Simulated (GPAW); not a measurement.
CsBr in GPAW: convergence with convergence criteria

The system is CsBr.

```xyz
2
Lattice="4.3256 0.0000 0.0000 0.0000 4.3256 0.0000 0.0000 0.0000 4.3256" Properties=species:S:1:pos:R:3 pbc="T T T"
Cs   -0.0195    0.0062    0.0101
Br    2.1682    2.1626    2.1732
```

The cell comes from a database or a generator and needn't be the stable form of this composition.

The cell isn't the ideal one: atoms moved at random, drawn with an rms of 0.02 Å.

```yaml
Program: GPAW 26.7.0
Task: convergence study
Functional: PBE
Potentials_or_basis: GPAW PAW data sets (gpaw-data 1.2.1)
Cutoff: 600 eV
Basis: pw
k_mesh: 4 × 4 × 4
Occupations: fermi-dirac, width 0.05 eV
Spin: no spin polarisation
```

These are the settings of the first run; the series varies convergence criteria, with any setting tied to it.

Hardware: 1 thread of Arm Neoverse V1 (shared host).

```csv
convergence criteria,"energy less the tightest run, at zero smearing (meV/atom)",SCF cycles,CPU time (s),peak memory (GiB)
density=0.001 energy=0.01 eigenstates=0.0001,0.00,7,15,0.18
default,0.00,8,18,0.18
density=1e-05 energy=1e-05,0.00,9,19,0.18
density=1e-05 forces=0.0001,0.00,10,20,0.18
density=1e-06 energy=1e-06 eigenstates=1e-10,0.00,11,23,0.18
```

Against the tightest run, the energy stays within 1 meV/atom from density=0.001 energy=0.01 eigenstates=0.0001 on. The tightest run that finished is the yardstick and may itself not be fully converged.

Caveat, for the tightest run too: the k mesh is coarse.
